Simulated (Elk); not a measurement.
LiCl under changes of volume

One of the cells (17.209 Å³/atom); the others are scaled copies at fixed shape and fractional positions:

```
CELL_PARAMETERS angstrom
0.00000 2.58176 2.58176
2.58176 0.00000 2.58176
2.58176 2.58176 0.00000
ATOMIC_POSITIONS crystal
Cl 0.50000 0.50000 0.50000
Li 0.00000 0.00000 0.00000
```

| Quantity | Value |
| --- | --- |
| Program | Elk 11.2.3 (patched build) |
| Functional | PBE |
| Potentials or basis | APW+lo converged |
| rgkmax | 10 |
| k mesh | 9 × 9 × 9 |
| Occupations | fermi-dirac, width 0.05 eV |
| Spin | no spin polarisation |

```tsv
volume (Å³/atom)	energy over the lowest point (meV/atom)	gap on the mesh (eV)
15.859	?	?
16.196	4.91	6.57
16.534	1.76	6.45
17.209	0.00	6.22
17.546	1.10	6.11
17.883	3.34	6.01
```

**Question.** What does the run at 15.859 Å³/atom give?

**Answer.** Energy over the lowest point 9.80 meV/atom; gap on the mesh 6.70 eV.

Worked out: A Birch-Murnaghan fit of order 3 (a polynomial in V^(-2/3)) to the other rows has its minimum at 17.08 Å³/atom with B0 = V·E''(V) = 32 GPa and B' = 4.2. It gives 9.78 meV/atom at 15.859 Å³/atom, against the run's 9.80. A straight line through the other rows of the gap, of slope -5.68 eV per unit of ln V (its deformation potential), extrapolates to 6.69 eV, against the run's 6.70.

Energies are extrapolated to zero smearing.

Caveats: an odd mesh through Γ misses points on the zone boundary, where band edges often lie.

Run times: 6 timed runs behind this (PBE equation of state; inputs of 2 atoms) needed 29 to 33 s of wall time each (median 31 s), on 4 threads of Arm Neoverse V1. Launch command: `OMP_NUM_THREADS=4 elk`. The hosts were shared, so the times are rough.
